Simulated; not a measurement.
Relaxing MgPd

Theory: DFT PBE, scalar-relativistic, plane waves, PAW. Settings: 420 eV cutoff, 14×14×14 k-mesh, Gaussian smearing of 0.10 eV, no spin polarisation.

What was changed: relaxed at 50 GPa.

Other phases may be more stable at this pressure.

Input:

```yaml
crystal:
  lattice:
    - [2.9242221574, 0.0, 0.0]
    - [0.0, 2.9242221574, 0.0]
    - [0.0, 0.0, 2.9242221574]
  atoms:
    - { symbol: Mg, position: [0.0, 0.0, 0.0] }
    - { symbol: Pd, position: [0.5, 0.5, 0.5] }
basis:
  ecutwfc: 420
kpoints:
  mp_grid: { grid: [14, 14, 14] }
hamiltonian:
  xc: pbe
scf:
  occupations: { method: gaussian, width: 0.1 }
output:
  forces: true
  stress: true
  eigenvalues: true
relax:
  adjacent_minimum: "off"
  f_tol: 0.008
  max_steps: 50
  cell: { stress_tol: 0.08, p_target: 50.0 }
```

F is the free energy. Steps run on the plane waves of an earlier cell, but the last one, and at times one on the way, on a freshly chosen basis, so a repeated geometry can differ a little in energy. The relaxation lowers the enthalpy F + PV at the target pressure, so F itself can rise.

Steps:

| step | F − F(1) (eV) | largest force component (eV/Å) | V (Å³/atom) | P (GPa) |
| --- | --- | --- | --- | --- |
| 1 | 0.0000 | 0.000 | 12.503 | 43.69 |
| 2 | 0.2052 | 0.000 | 12.157 | 51.68 |
| 3 | 0.1602 | 0.000 | 12.228 | 49.95 |
| 4 | 0.1603 | 0.000 | 12.228 | 49.96 |

Relaxed structure:

```yaml
crystal:
  lattice:
    - [2.90265, 0.00000, 0.00000]
    - [0.00000, 2.90265, 0.00000]
    - [0.00000, 0.00000, 2.90265]
  atoms:
    - { symbol: Mg, position: [0.00000, 0.00000, 0.00000] }
    - { symbol: Pd, position: [0.50000, 0.50000, 0.50000] }
```

It takes space group Pm-3m (No. 221, cubic). Conventional cell: a = 2.903 Å, b = 2.903 Å, c = 2.903 Å, α = 90.00°, β = 90.00°, γ = 90.00°. Around Mg (site symmetry m-3m) lie 8 Pd at 2.51 Å. Around Pd (site symmetry m-3m) lie 8 Mg at 2.51 Å.

The run converged. The run took about 8 core-seconds.